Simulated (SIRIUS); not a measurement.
# TiSi (Amm2) in SIRIUS: reference runs

How does TiSi come out in PBEsol? The cell is run as given and disturbed.

Program: SIRIUS 7.12.0. These are calculated values, not measurements. Logs are shortened: lines on timing, memory, paths and dates and some standing lists are left out, and cuts for length are marked. The log counts tension as positive stress, the text compression.

## (1) Starting point

Symmetry: Amm2, No. 38, orthorhombic system. The conventional cell has a = 3.799 Å, b = 3.613 Å, c = 4.279 Å, α = 90.00°, β = 90.00°, γ = 90.00°. Around Ti (site symmetry mm2) lie 8 Si at 2.62 to 2.90 Å and 4 Ti at 2.80 Å. Si (site symmetry mm2) has 8 Ti at 2.62 to 2.90 Å and 4 Si at 2.80 Å as nearest neighbours.

The cell comes from a database or a generator and needn't be the stable form of this composition.

## (2) Single point, PBEsol

File sirius.json:

```json
{
  "control": {
    "processing_unit": "cpu",
    "std_evp_solver_name": "lapack",
    "gen_evp_solver_name": "lapack",
    "verbosity": 2,
    "print_forces": true,
    "ortho_rf": true,
    "use_second_variation": true,
    "rmt_max": 3.0,
    "num_bands_to_print": 21,
    "save_wf": true
  },
  "parameters": {
    "electronic_structure_method": "full_potential_lapwlo",
    "xc_functionals": ["XC_GGA_X_PBE_SOL", "XC_GGA_C_PBE_SOL"],
    "core_relativity": "dirac",
    "valence_relativity": "iora",
    "num_fv_states": 21,
    "smearing": "fermi_dirac",
    "smearing_width": 0.0018374661,
    "pw_cutoff": 20,
    "gk_cutoff": 3.67,
    "lmax_apw": 10,
    "lmax_rho": 8,
    "lmax_pot": 8,
    "num_mag_dims": 0,
    "auto_rmt": 0,
    "ngridk": [7, 10, 10],
    "shiftk": [0, 0, 0],
    "num_dft_iter": 80,
    "energy_tol": 1e-07,
    "density_tol": 1e-05,
    "use_symmetry": true
  },
  "settings": {"tol_ne": 1e-10},
  "iterative_solver": {"type": "exact"},
  "mixer": {"type": "anderson", "beta": 0.5, "max_history": 8},
  "unit_cell": {
    "lattice_vectors": [[7.1789731714, 0.0, 0.0], [0.0, 3.4141625202, 4.0430331388], [0.0, -3.4141625202, 4.0430331388]],
    "atom_types": ["Si", "Ti"],
    "atom_files": {"Si": "Si.json", "Ti": "Ti.json"},
    "atoms": {"Si": [[0.5, 0.556664, 0.556664]], "Ti": [[0.0, 0.044836, 0.044836]]}
  }
}
```

File Si.json:

```json
{
  "name": "silicon",
  "symbol": "Si",
  "number": 14,
  "mass": 28.0855,
  "rmin": 1e-06,
  "rmt": 2.29,
  "nrmt": 800,
  "rinf": 17.42,
  "core": "1s",
  "valence": [
    {"basis": [{"enu": 0.14, "dme": 0, "n": 0, "auto": 0}, {"enu": 0.14, "dme": 1, "n": 0, "auto": 0}]},
    {"l": 0, "n": 1, "basis": [{"enu": 0.1668, "dme": 0, "n": 0, "auto": 0}]},
    {"l": 1, "n": 2, "basis": [{"enu": 0.24, "dme": 0, "n": 0, "auto": 0}]},
    {"l": 2, "n": 3, "basis": [{"enu": 0.24, "dme": 0, "n": 0, "auto": 0}]},
    {"l": 3, "n": 4, "basis": [{"enu": 0.24, "dme": 0, "n": 0, "auto": 0}]}
  ],
  "lo": [
    {
      "l": 0,
      "basis": [{"enu": 0.1668, "dme": 0, "n": 0, "auto": 0}, {"enu": 0.1668, "dme": 1, "n": 0, "auto": 0}]
    },
    {
      "l": 0,
      "basis": [{"enu": -4.7007, "dme": 0, "n": 2, "auto": 1}, {"enu": -4.7007, "dme": 1, "n": 2, "auto": 1}]
    },
    {
      "l": 0,
      "basis": [{"enu": -4.7007, "dme": 1, "n": 2, "auto": 1}, {"enu": 0.1668, "dme": 0, "n": 0, "auto": 0}]
    },
    {
      "l": 0,
      "basis": [{"enu": 0.1668, "dme": 0, "n": 0, "auto": 0}, {"enu": 3.2178, "dme": 0, "n": 0, "auto": 0}]
    },
    {"l": 1, "basis": [{"enu": 0.24, "dme": 0, "n": 0, "auto": 0}, {"enu": 0.24, "dme": 1, "n": 0, "auto": 0}]},
    {
      "l": 1,
      "basis": [{"enu": -3.1198, "dme": 0, "n": 2, "auto": 1}, {"enu": -3.1198, "dme": 1, "n": 2, "auto": 1}]
    },
    {
      "l": 1,
      "basis": [{"enu": -3.1198, "dme": 1, "n": 2, "auto": 1}, {"enu": 0.24, "dme": 0, "n": 0, "auto": 0}]
    },
    {"l": 1, "basis": [{"enu": 0.24, "dme": 0, "n": 0, "auto": 0}, {"enu": 3.7487, "dme": 0, "n": 0, "auto": 0}]},
    {"l": 2, "basis": [{"enu": 0.24, "dme": 0, "n": 0, "auto": 0}, {"enu": 0.24, "dme": 1, "n": 0, "auto": 0}]},
    {"l": 2, "basis": [{"enu": 0.24, "dme": 1, "n": 0, "auto": 0}, {"enu": 0.24, "dme": 2, "n": 0, "auto": 0}]},
    {"l": 2, "basis": [{"enu": 0.24, "dme": 0, "n": 0, "auto": 0}, {"enu": 3.2148, "dme": 0, "n": 0, "auto": 0}]},
    {"l": 3, "basis": [{"enu": 0.24, "dme": 0, "n": 0, "auto": 0}, {"enu": 0.24, "dme": 1, "n": 0, "auto": 0}]}
  ],
  "free_atom": [... radial grid and density of the free atom, the start of the SCF ...]
}
```

File Ti.json:

```json
{
  "name": "titanium",
  "symbol": "Ti",
  "number": 22,
  "mass": 47.867,
  "rmin": 1e-06,
  "rmt": 2.4,
  "nrmt": 800,
  "rinf": 17.51,
  "core": "1s2s2p",
  "valence": [
    {"basis": [{"enu": 0.14, "dme": 0, "n": 0, "auto": 0}, {"enu": 0.14, "dme": 1, "n": 0, "auto": 0}]},
    {"l": 0, "n": 1, "basis": [{"enu": 0.24, "dme": 0, "n": 0, "auto": 0}]},
    {"l": 1, "n": 2, "basis": [{"enu": 0.24, "dme": 0, "n": 0, "auto": 0}]},
    {"l": 2, "n": 3, "basis": [{"enu": 0.24, "dme": 0, "n": 0, "auto": 0}]},
    {"l": 3, "n": 4, "basis": [{"enu": 0.24, "dme": 0, "n": 0, "auto": 0}]}
  ],
  "lo": [
    {"l": 0, "basis": [{"enu": 0.24, "dme": 0, "n": 0, "auto": 0}, {"enu": 0.24, "dme": 1, "n": 0, "auto": 0}]},
    {
      "l": 0,
      "basis": [{"enu": -1.8803, "dme": 0, "n": 3, "auto": 1}, {"enu": -1.8803, "dme": 1, "n": 3, "auto": 1}]
    },
    {
      "l": 0,
      "basis": [{"enu": -1.8803, "dme": 1, "n": 3, "auto": 1}, {"enu": 0.24, "dme": 0, "n": 0, "auto": 0}]
    },
    {"l": 0, "basis": [{"enu": 0.24, "dme": 0, "n": 0, "auto": 0}, {"enu": 3.0178, "dme": 0, "n": 0, "auto": 0}]},
    {"l": 1, "basis": [{"enu": 0.24, "dme": 0, "n": 0, "auto": 0}, {"enu": 0.24, "dme": 1, "n": 0, "auto": 0}]},
    {
      "l": 1,
      "basis": [{"enu": -1.0203, "dme": 0, "n": 3, "auto": 1}, {"enu": -1.0203, "dme": 1, "n": 3, "auto": 1}]
    },
    {
      "l": 1,
      "basis": [{"enu": -1.0203, "dme": 1, "n": 3, "auto": 1}, {"enu": 0.24, "dme": 0, "n": 0, "auto": 0}]
    },
    {"l": 1, "basis": [{"enu": 0.24, "dme": 0, "n": 0, "auto": 0}, {"enu": 3.4344, "dme": 0, "n": 0, "auto": 0}]},
    {"l": 2, "basis": [{"enu": 0.24, "dme": 0, "n": 0, "auto": 0}, {"enu": 0.24, "dme": 1, "n": 0, "auto": 0}]},
    {"l": 2, "basis": [{"enu": 0.24, "dme": 1, "n": 0, "auto": 0}, {"enu": 0.24, "dme": 2, "n": 0, "auto": 0}]},
    {"l": 2, "basis": [{"enu": 0.24, "dme": 0, "n": 0, "auto": 0}, {"enu": 2.9483, "dme": 0, "n": 0, "auto": 0}]},
    {"l": 3, "basis": [{"enu": 0.24, "dme": 0, "n": 0, "auto": 0}, {"enu": 0.24, "dme": 1, "n": 0, "auto": 0}]},
    {"l": 3, "basis": [{"enu": 0.24, "dme": 0, "n": 0, "auto": 0}, {"enu": 3.2608, "dme": 0, "n": 0, "auto": 0}]}
  ],
  "free_atom": [... radial grid and density of the free atom, the start of the SCF ...]
}
```

File sirius_start.json:

```json
{
  "control": {
    "processing_unit": "cpu",
    "std_evp_solver_name": "lapack",
    "gen_evp_solver_name": "lapack",
    "verbosity": 1,
    "print_forces": false,
    "ortho_rf": true,
    "use_second_variation": true,
    "rmt_max": 3.0,
    "num_bands_to_print": 21,
    "save_wf": false
  },
  "parameters": {
    "electronic_structure_method": "full_potential_lapwlo",
    "xc_functionals": ["XC_LDA_X", "XC_LDA_C_PW"],
    "core_relativity": "dirac",
    "valence_relativity": "iora",
    "num_fv_states": 21,
    "smearing": "fermi_dirac",
    "smearing_width": 0.0055123983,
    "pw_cutoff": 20,
    "gk_cutoff": 2.93,
    "lmax_apw": 10,
    "lmax_rho": 8,
    "lmax_pot": 8,
    "num_mag_dims": 0,
    "auto_rmt": 0,
    "ngridk": [3, 4, 4],
    "shiftk": [0, 0, 0],
    "num_dft_iter": 30,
    "energy_tol": 0.01,
    "density_tol": 0.05,
    "use_symmetry": true
  },
  "settings": {"tol_ne": 1e-10},
  "iterative_solver": {"type": "exact"},
  "mixer": {"type": "anderson", "beta": 0.5, "max_history": 8},
  "unit_cell": {
    "lattice_vectors": [[7.1789731714, 0.0, 0.0], [0.0, 3.4141625202, 4.0430331388], [0.0, -3.4141625202, 4.0430331388]],
    "atom_types": ["Si", "Ti"],
    "atom_files": {"Si": "Si.json", "Ti": "Ti.json"},
    "atoms": {"Si": [[0.5, 0.556664, 0.556664]], "Ti": [[0.0, 0.044836, 0.044836]]}
  }
}
```

Potentials or basis: all-electron FP-LAPW, apw+lo standard.

Command:

```bash
OMP_NUM_THREADS=1 sirius.scf --input=sirius_start.json --output=start.json
OMP_NUM_THREADS=1 sirius.scf --input=sirius.json --output=output.json --task=1
```

The program printed:

```text
[info] SIRIUS version : 7.12.0
[info] number of MPI ranks           : 1
[info] MPI grid                      : 1 1
[info] maximum number of OMP threads : 1
[fft] FFT context for density and potential
[fft] =====================================
[fft]   plane wave cutoff                     : 20
[fft]   grid size                             : 48 36 36   total : 62208
[fft]   grid limits                           : -23 24   -17 18   -17 18
[fft]   number of G-vectors within the cutoff : 26821
[fft]   number of G-shells                    : 3685
[fft] FFT context for coarse grid
[fft] =====================================
[fft]   plane wave cutoff                     : 7.34
[fft]   grid size                             : 20 15 15   total : 4500
[fft]   grid limits                           : -9 10   -7 7   -7 7
[fft]   number of G-vectors within the cutoff : 1331
[fft]   number of G-shells                    : 214
[unit cell] lattice vectors
[unit cell]   a1 :       7.1789731714      0.0000000000      0.0000000000
[unit cell]   a2 :       0.0000000000      3.4141625202      4.0430331388
[unit cell]   a3 :       0.0000000000     -3.4141625202      4.0430331388
[unit cell] reciprocal lattice vectors
[unit cell]   b1 :       0.8752206140      0.0000000000     -0.0000000000
[unit cell]   b2 :      -0.0000000000      0.9201649409      0.7770385613
[unit cell]   b3 :       0.0000000000     -0.9201649409      0.7770385613
[unit cell] unit cell volume :       198.19094914 [a.u.^3]
[unit cell] 1/sqrt(omega)    :         0.07103266
[unit cell] MT volume        :       108.20897128 (54.60%)
[unit cell] IT volume        :        89.98197785 (45.40%)
[unit cell] number of atom types : 2
[unit cell] type id : 0 symbol : Si mt_radius :   2.290000 num_atoms : 1
[unit cell] type id : 1 symbol : Ti mt_radius :   2.400000 num_atoms : 1
[unit cell] total number of atoms : 2
[unit cell] number of symmetry classes : 2
[unit cell] atom id  type id  class id             position                      vector_field
[unit cell] ------------------------------------------------------------------------------------------
[unit cell]      0        0        0      0.50000   0.55666   0.55666      0.00000   0.00000   0.00000
[unit cell]      1        1        1      0.00000   0.04484   0.04484      0.00000   0.00000   0.00000
[unit cell] atom id         position (Cartesian, a.u.)
[unit cell] ---------------------------------------------
[unit cell]      0       3.589487    0.000000    4.501222
[unit cell]      1       0.000000    0.000000    0.362547
[... 442 lines left out ...]
[diagonalize] ik:  123   -4.582544   -2.977587   -2.976116   -2.974344   -1.736468   -0.879726   -0.876610   -0.874805    0.155131    0.180040    0.214893    0.230715    0.392584    0.410652    0.454954    0.485337    0.490155    0.496241    0.565503    0.578162    0.813609
[generate_core_charge_density] atom class : 0
[generate_core_charge_density]   n,l,k : 1 0 1  energy :         -64.96837030
[generate_core_charge_density] atom class : 1
[generate_core_charge_density]   n,l,k : 1 0 1  energy :        -178.13486087
[generate_core_charge_density]   n,l,k : 2 0 1  energy :         -19.15110325
[generate_core_charge_density]   n,l,k : 2 1 1  energy :         -15.90037032
[generate_core_charge_density]   n,l,k : 2 1 2  energy :         -15.68857895
[find] Total energy                   :   -1142.42679336 (Ha),   -2284.85358671 (Ry)
[find] iteration : 1, RMS (target) : 6.0906e-02 (1.0000e-05) , energy difference (target) : 1.1079e-05 (1.0000e-07)
[find] Total energy                   :   -1142.42676998 (Ha),   -2284.85353997 (Ry)
[find] iteration : 2, RMS (target) : 5.2883e-03 (1.0000e-05) , energy difference (target) : 2.3373e-05 (1.0000e-07)
[find] Total energy                   :   -1142.42679024 (Ha),   -2284.85358048 (Ry)
[... 16 lines left out ...]
[find] valence_eval_sum               :     -34.11054331
[find] core_eval_sum                  :    -618.97706737
[find] kinetic energy                 :    1150.96860619
[find] enuc                           :   -1370.01043022
[find] <rho|V^{XC}>                   :     -80.54146637
[find] <rho|E^{XC}>                   :     -61.62763603
[find] <mag|B^{XC}>                   :       0.00000000
[find] <rho|V^{H}>                    :   -1723.51475050
[find] smearing (-TS)                 :      -0.00031991
[find] SCF correction                 :       0.00004421
[find] Total energy                   :   -1142.42679110 (Ha),   -2284.85358220 (Ry)
[find] Free energy (E-TS)             :   -1142.42711101 (Ha),   -2284.85422203 (Ry)
[find] band gap (eV)                  :       0.00000000
[find] Efermi                         :       0.33561774
[find] iteration : 6, RMS (target) : 8.1010e-06 (1.0000e-05) , energy difference (target) : -1.8905e-08 (1.0000e-07)
[find] converged after 7 SCF iterations!
[find] Charges and magnetic moments
[find] --------------------------------------------------------------------------------
[find] atom      charge    core leakage
[find] --------------------------------------------------------------------------------
[find]    0   12.499337    0.000000e+00
[find]    1   20.505102    6.096236e-10
[find] total core leakage    : 6.09623608e-10
[find] interstitial charge   : 2.995560
[find] total charge          : 35.999999
[find] Energy
[find] --------------------------------------------------------------------------------
[find] valence_eval_sum               :     -34.11054331
[find] core_eval_sum                  :    -618.97706737
[find] kinetic energy                 :    1150.96860619
[find] enuc                           :   -1370.01043022
[find] <rho|V^{XC}>                   :     -80.54146637
[find] <rho|E^{XC}>                   :     -61.62763603
[find] <mag|B^{XC}>                   :       0.00000000
[find] <rho|V^{H}>                    :   -1723.51475050
[find] smearing (-TS)                 :      -0.00031991
[find] SCF correction                 :       0.00004421
[find] Total energy                   :   -1142.42679110 (Ha),   -2284.85358220 (Ry)
[find] Free energy (E-TS)             :   -1142.42711101 (Ha),   -2284.85422203 (Ry)
[find] band gap (eV)                  :       0.00000000
[find] Efermi                         :       0.33561774
[ground_state]
[ground_state] ==== total Forces in Ha/bohr =====
[ground_state] atom:    0, force:       0.0000000      0.0000000     -0.0008138
[ground_state] atom:    1, force:       0.0000000      0.0000000      0.0008138
[ground_state] ==== contribution from density =====
[ground_state] atom:    0, force:       0.0000000      0.0000000     -0.0072040
[ground_state] atom:    1, force:       0.0000000      0.0000000     -0.0028967
[ground_state] ==== contribution from Hartree potential =====
[ground_state] atom:    0, force:       0.0000000      0.0000000      0.0034206
[ground_state] atom:    1, force:       0.0000000      0.0000000      0.0055679
[ground_state] ==== contribution from IBS =====
[ground_state] atom:    0, force:       0.0000000      0.0000000      0.0029696
[ground_state] atom:    1, force:       0.0000000      0.0000000     -0.0018575
```

Run time: 72 s. Hardware: 1 thread of Arm Neoverse V1, shared host; peak memory 0.57 GiB.

Results:

- Free energy: -31087.0254 eV
- Largest force: 0.042 eV/Å
- Band gap on the k mesh: none (metal or under the smearing width)
- All electrons inside the program's atomic spheres: Ti 20.51; Si 12.50 (radii Si 2.29, Ti 2.4 bohr)

Forces in eV/Å, atoms in the order of the input:
```
Ti   0.000  0.000  0.042
Si   0.000  0.000 -0.042
```

## (3) Single point, PBEsol (atoms moved at random)

Changes to sirius.json since step 2:

```diff
@@ -42,3 +42,3 @@
     "atom_files": {"Si": "Si.json", "Ti": "Ti.json"},
-    "atoms": {"Si": [[0.5, 0.556664, 0.556664]], "Ti": [[0.0, 0.044836, 0.044836]]}
+    "atoms": {"Si": [[0.502962, 0.555854, 0.565625]], "Ti": [[0.001842, 0.045291, 0.059441]]}
   }
```

Si.json is that of step 2.

Ti.json is that of step 2.

Changes to sirius_start.json since step 2:

```diff
@@ -42,3 +42,3 @@
     "atom_files": {"Si": "Si.json", "Ti": "Ti.json"},
-    "atoms": {"Si": [[0.5, 0.556664, 0.556664]], "Ti": [[0.0, 0.044836, 0.044836]]}
+    "atoms": {"Si": [[0.502962, 0.555854, 0.565625]], "Ti": [[0.001842, 0.045291, 0.059441]]}
   }
```

Potentials or basis: all-electron FP-LAPW, apw+lo standard.

Command:

```bash
OMP_NUM_THREADS=1 sirius.scf --input=sirius_start.json --output=start.json
OMP_NUM_THREADS=1 sirius.scf --input=sirius.json --output=output.json --task=1
```

Run time: 2.9 min. Hardware: 1 thread of Arm Neoverse V1, shared host; peak memory 1.1 GiB.

It converged, with:

| Quantity | Value |
| --- | --- |
| Free energy | -31087.0256 eV |
| Largest force | 0.067 eV/Å |
| Band gap on the k mesh | none (metal or under the smearing width) |
| All electrons inside the program's atomic spheres | Ti 20.50; Si 12.50 (radii Si 2.29, Ti 2.4 bohr) |

Forces on the atoms (eV/Å):
```
Ti   0.035  0.049  0.029
Si  -0.035 -0.049 -0.029
```

Levels at points of the mesh, in eV from the Fermi level:
```tsv
k point	band 10	band 11	band 12	band 13	band 14	band 15
(0.00, 0.00, 0.00)	-2.34	-1.55	-1.02	1.68	2.39	2.86
(0.00, 0.50, 0.00)	-6.23	-2.76	-0.82	1.75	2.34	4.29
(0.00, 0.00, 0.50)	-6.23	-2.76	-0.82	1.75	2.34	4.29
(0.00, 0.50, 0.50)	-3.75	-1.32	-1.23	-0.81	-0.21	2.97
```
